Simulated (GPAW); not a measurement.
# CaCd (Pm-3m) in GPAW: convergence with bands over the usual count

Aim: find how far bands over the usual count must go before the results for CaCd settle, at PBE. This setting moves, with any that are tied to it; all else stays.

Everything below comes from runs of GPAW 26.7.0. Logs are shortened: lines on timing, memory, paths and dates and some standing lists are left out, and cuts for length are marked. The log counts tension as positive stress, the text compression.

**1. The structure**

It takes space group Pm-3m (No. 221, cubic). The conventional cell has a = 3.809 Å, b = 3.809 Å, c = 3.809 Å, α = 90.00°, β = 90.00°, γ = 90.00°. Cd (site symmetry m-3m) is surrounded by 8 Ca at 3.30 Å. Around Ca (site symmetry m-3m) lie 8 Cd at 3.30 Å.

The cell comes from a database or a generator and needn't be the stable form of this composition.

**2. With bands over the usual count 0.72**

The input, run.py:

```python
from ase import Atoms
from ase.dft.bandgap import bandgap
from ase.io import write
from ase.units import GPa
from gpaw import GPAW, PW

atoms = Atoms(['Cd', 'Ca'],
              cell=[[3.80926031, 0.0, 0.0],
                    [0.0, 3.80926031, 0.0],
                    [0.0, 0.0, 3.80926031]],
              scaled_positions=[[0.5, 0.5, 0.5],
                                [0.0, 0.0, 0.0]],
              pbc=True)

calc = GPAW(mode=PW(600),
            xc='PBE',
            kpts={'size': (7, 7, 7), 'gamma': True},
            occupations={'name': 'fermi-dirac', 'width': 0.05},
            nbands=15,
            convergence={'density': 1e-05, 'energy': 1e-05},
            maxiter=100,
            txt='gpaw.txt')
atoms.calc = calc
energy = atoms.get_potential_energy()
forces = atoms.get_forces()
stress = atoms.get_stress()
calc.write('gs.gpw')
write('result.traj', atoms)
print(f'Energy: {energy:.6f} eV')
print('Forces (eV/A):')
print(forces.round(4))
print('Stress (GPa):', (stress / GPa).round(3))
print('Fermi level:', round(calc.get_fermi_level(), 4), 'eV')
print(f'Gap: {bandgap(calc)[0]:.4f} eV, direct: {bandgap(calc, direct=True)[0]:.4f} eV')
```

Potentials or basis: GPAW PAW data sets (gpaw-data 1.2.1), pw.

Command:

```bash
OMP_NUM_THREADS=1 python run.py
```

gpaw.txt:

```text
__  _  _
 | _ |_)|_||  |
 |__||  | ||/\| - 26.7.0

Input parameters:
  mode=PW(ecut=600.0),
  convergence={'density': 1e-05, 'energy': 1e-05},
  kpts=MonkhorstPack(size=(7, 7, 7), gamma=True),
  maxiter=100,
  nbands=15,
  occupations=Occupations(name='fermi-dirac', width=0.05),
  xc=XC(name='PBE')

Diagonalizing LCAO Hamiltonian
Converting LCAO to pw mode
   .--------.
  /|        |
 * |        |
 | |        |
 | |   Cd   |
 | .--------.
 |/        /
 Ca-------*

Atoms  # Å, Bohr magnetons
|   | symbol |        x |        y |        z |    initial magnetic moments |
|---|--------|----------|----------|----------|-----------------------------|
| 0 |     Cd | 1.904630 | 1.904630 | 1.904630 | ( 0.0000,  0.0000,  0.0000) |
| 1 |     Ca | 0.000000 | 0.000000 | 0.000000 | ( 0.0000,  0.0000,  0.0000) |

Unit cell  # Å
| periodic |        x |        y |        z |  lengths |    angles |
|----------|----------|----------|----------|----------|-----------|
|      yes | 3.809260 | 0.000000 | 0.000000 | 3.809260 | 90.000000 |
|      yes | 0.000000 | 3.809260 | 0.000000 | 3.809260 | 90.000000 |
|      yes | 0.000000 | 0.000000 | 3.809260 | 3.809260 | 90.000000 |

Number of symmetries: 48
Symmetry operations  # r_c * U_cc + t_c -> r_c
|    | kind |            matrix            |
|----|------|------------------------------|
|  0 |  E   |  1, 0, 0,  0, 1, 0,  0, 0, 1 |
|  1 |  σ   |  1, 0, 0,  0, 1, 0,  0, 0,-1 |
|  2 |  σ   |  1, 0, 0,  0, 0, 1,  0, 1, 0 |
|  3 |  C4  |  1, 0, 0,  0, 0, 1,  0,-1, 0 |
|  4 |  C4  |  1, 0, 0,  0, 0,-1,  0, 1, 0 |
|  5 |  σ   |  1, 0, 0,  0, 0,-1,  0,-1, 0 |
|  6 |  σ   |  1, 0, 0,  0,-1, 0,  0, 0, 1 |
|  7 |  C2  |  1, 0, 0,  0,-1, 0,  0, 0,-1 |
|  8 |  σ   |  0, 1, 0,  1, 0, 0,  0, 0, 1 |
|  9 |  C2  |  0, 1, 0,  1, 0, 0,  0, 0,-1 |
| 10 |  C3  |  0, 1, 0,  0, 0, 1,  1, 0, 0 |
| 11 |  S6  |  0, 1, 0,  0, 0, 1, -1, 0, 0 |
| 12 |  S6  |  0, 1, 0,  0, 0,-1,  1, 0, 0 |
| 13 |  C3  |  0, 1, 0,  0, 0,-1, -1, 0, 0 |
[... 140 lines left out ...]
  Pratt-step length: 0.05
  Maximum mixing coefficient: 0.75
  Old densities: 10
  SVD Regularization: 0.005
  Good broyden scale: 1.0
  Trust region scale: 1.0
  Backstep threshold: 4.0
  History deletion threshold: 6.0
  Fourier metric: weight=20.0, sigma=0.015

occupation numbers:
  Fermi-Dirac:
    width: 0.0500  # eV

poisson solver:
  ecut: 4800.0  # eV

xc functional:
  name: PBE with 2 nearest neighbor stencil

convergence criteria:
- Maximum integral of absolute [dens]ity change: 1e-05 electrons / valence electron
- Maximum [total energy] change in last 3 cyles: 1e-05 eV / valence electron
- Maximum integral of absolute [eigenst]ate change: 4e-08 eV^2 / valence electron
maximum number of iterations: 100

SCF iterations
|iter     | |      energy | eigst |  dens |
|---------|-|-------------|-------|-------|
|iter:   1| |   -3.810211 | +0.10 |       |
|iter:   2| |   -3.860839 | -1.29 | -1.43 |
|iter:   3| |   -3.769194 | -1.13 | -1.46 |
|iter:   4| |   -3.700740 | -2.18 | -1.81 |
|iter:   5| |   -3.700621 | -3.60 | -2.12 |
|iter:   6| |   -3.700830c| -4.59 | -2.56 |
|iter:   7| |   -3.700830c| -5.95 | -3.51 |
|iter:   8| |   -3.700830c| -7.20 | -4.09 |
|iter:   9| |   -3.700830c| -7.89c| -4.79 |
|iter:  10| |   -3.700830c| -8.37c| -5.29c|

Converged in 10 steps
Energy contributions relative to reference atoms: (reference = -170683.987569)

Energy contributions:
  Kinetic:           4.034064
  Coulomb:          -0.277675
  Zero:             -0.375178
  External:          0.000000
  Xc:               -7.079580
  Entropy:          -0.004921
  Spinorbit:         0.000000
  ----------------------------
  Free energy:      -3.703290
  Extrapolated:     -3.700830

dipole moment: (-12.576215, -12.576215, -12.576215)  # |e|*Ang

Fermi level: 5.458
Eigenvalues  # (at kpt = [0.000, 0.000, 0.000])
| band index |      eig [eV] | occ [0-2] |
|------------|---------------|-----------|
|          0 |       -35.837 |     2.000 |
|        ... |               |           |
|          2 |       -16.837 |     2.000 |
|          3 |       -16.837 |     2.000 |
|          4 |        -3.144 |     2.000 |
|          5 |        -3.144 |     2.000 |
|          6 |        -2.905 |     2.000 |
|          7 |        -2.905 |     2.000 |
|          8 |        -2.905 |     2.000 |
|          9 |        -0.731 |     2.000 |
|         10 |         7.052 |     0.000 |
|         11 |         7.052 |     0.000 |
|         12 |         9.810 |     0.000 |
|         13 |         9.810 |     0.000 |
|         14 |         9.810 |     0.000 |

No gap
No difference between direct/indirect transitions

Forces  # eV/Ang
|       x |       y |       z |
|---------|---------|---------|
| 0.00000 | 0.00000 | 0.00000 |  # Cd   0
| 0.00000 | 0.00000 | 0.00000 |  # Ca   1

Stress tensor  # eV/Ang^3
|         x |         y |         z |
|-----------|-----------|-----------|
| -0.006287 | -0.000000 |  0.000000 |
| -0.000000 | -0.006287 |  0.000000 |
|  0.000000 |  0.000000 | -0.006287 |

# Writing to gs.gpw (mode='')
```

Wall time 12 s (1 thread of Arm Neoverse V1, shared host); peak memory 0.15 GiB.

What came out:

| Item | Value |
| --- | --- |
| Free energy | -3.7033 eV |
| Pressure | 1.0 GPa |
| Band gap on the k mesh | none (metal or under the smearing width) |

**3. With bands over the usual count 0.8**

Edit run.py of step 2 so:

```diff
@@ -18,3 +18,3 @@
             occupations={'name': 'fermi-dirac', 'width': 0.05},
-            nbands=15,
+            nbands=16,
             convergence={'density': 1e-05, 'energy': 1e-05},
```

Potentials or basis: GPAW PAW data sets (gpaw-data 1.2.1), pw.

Command:

```bash
OMP_NUM_THREADS=1 python run.py
```

It took 13 s on 1 thread of Arm Neoverse V1, shared host; peak memory 0.15 GiB.

The run converged. Its results:

| Item | Value |
| --- | --- |
| Free energy | -3.7033 eV |
| Pressure | 1.0 GPa |
| Band gap on the k mesh | none (metal or under the smearing width) |

**4. With bands over the usual count 0.9**

Edit run.py of step 3 so:

```diff
@@ -18,3 +18,3 @@
             occupations={'name': 'fermi-dirac', 'width': 0.05},
-            nbands=16,
+            nbands=18,
             convergence={'density': 1e-05, 'energy': 1e-05},
```

Command:

```bash
OMP_NUM_THREADS=1 python run.py
```

It took 13 s on 1 thread of Arm Neoverse V1, shared host; peak memory 0.15 GiB.

It converged, with:

- Free energy: -3.7033 eV
- Pressure: 1.0 GPa
- Band gap on the k mesh: none (metal or under the smearing width)

**5. With bands over the usual count 1**

Edit run.py of step 4 so:

```diff
@@ -18,3 +18,3 @@
             occupations={'name': 'fermi-dirac', 'width': 0.05},
-            nbands=18,
+            nbands=20,
             convergence={'density': 1e-05, 'energy': 1e-05},
```

Command:

```bash
OMP_NUM_THREADS=1 python run.py
```

Run time: 14 s. Hardware: 1 thread of Arm Neoverse V1, shared host; peak memory 0.16 GiB.

The run converged. Its results:

```yaml
Free_energy: -3.7033 eV
Pressure: 1.0 GPa
Band_gap_on_the_k_mesh: none (metal or under the smearing width)
```

**6. With bands over the usual count 1.3**

Edit run.py of step 5 so:

```diff
@@ -18,3 +18,3 @@
             occupations={'name': 'fermi-dirac', 'width': 0.05},
-            nbands=20,
+            nbands=26,
             convergence={'density': 1e-05, 'energy': 1e-05},
```

Potentials or basis: GPAW PAW data sets (gpaw-data 1.2.1), pw.

Command:

```bash
OMP_NUM_THREADS=1 python run.py
```

Run time: 19 s. Hardware: 1 thread of Arm Neoverse V1, shared host; peak memory 0.16 GiB.

It converged, with:

```
Free energy            : -3.7033 eV
Pressure               : 1.0 GPa
Band gap on the k mesh : none (metal or under the smearing width)
```

**7. With bands over the usual count 1.7**

Edit run.py of step 6 so:

```diff
@@ -18,3 +18,3 @@
             occupations={'name': 'fermi-dirac', 'width': 0.05},
-            nbands=26,
+            nbands=34,
             convergence={'density': 1e-05, 'energy': 1e-05},
```

Command:

```bash
OMP_NUM_THREADS=1 python run.py
```

Wall time 25 s (1 thread of Arm Neoverse V1, shared host); peak memory 0.16 GiB.

The run converged. Its results:

```
Free energy            : -3.7033 eV
Pressure               : 1.0 GPa
Band gap on the k mesh : none (metal or under the smearing width)
```

**8. With bands over the usual count 2.5**

Edit run.py of step 7 so:

```diff
@@ -18,3 +18,3 @@
             occupations={'name': 'fermi-dirac', 'width': 0.05},
-            nbands=34,
+            nbands=50,
             convergence={'density': 1e-05, 'energy': 1e-05},
```

Command:

```bash
OMP_NUM_THREADS=1 python run.py
```

It took 38 s on 1 thread of Arm Neoverse V1, shared host; peak memory 0.18 GiB.

It converged, with:

```yaml
Free_energy: -3.7033 eV
Pressure: 1.0 GPa
Band_gap_on_the_k_mesh: none (metal or under the smearing width)
```

**9. The series at a glance**

```csv
bands over the usual count,"energy less the tightest run, at zero smearing (meV/atom)",SCF cycles,CPU time (s),peak memory (GiB)
0.72,0.00,10,12,0.15
0.8,0.00,10,13,0.15
0.9,0.00,10,13,0.15
1,0.00,10,14,0.16
1.3,0.00,10,19,0.16
1.7,0.00,10,25,0.16
2.5,0.00,11,38,0.18
```

Against the tightest run, the energy stays within 1 meV/atom from 0.72 on. The tightest run that finished is the yardstick and may itself not be fully converged.
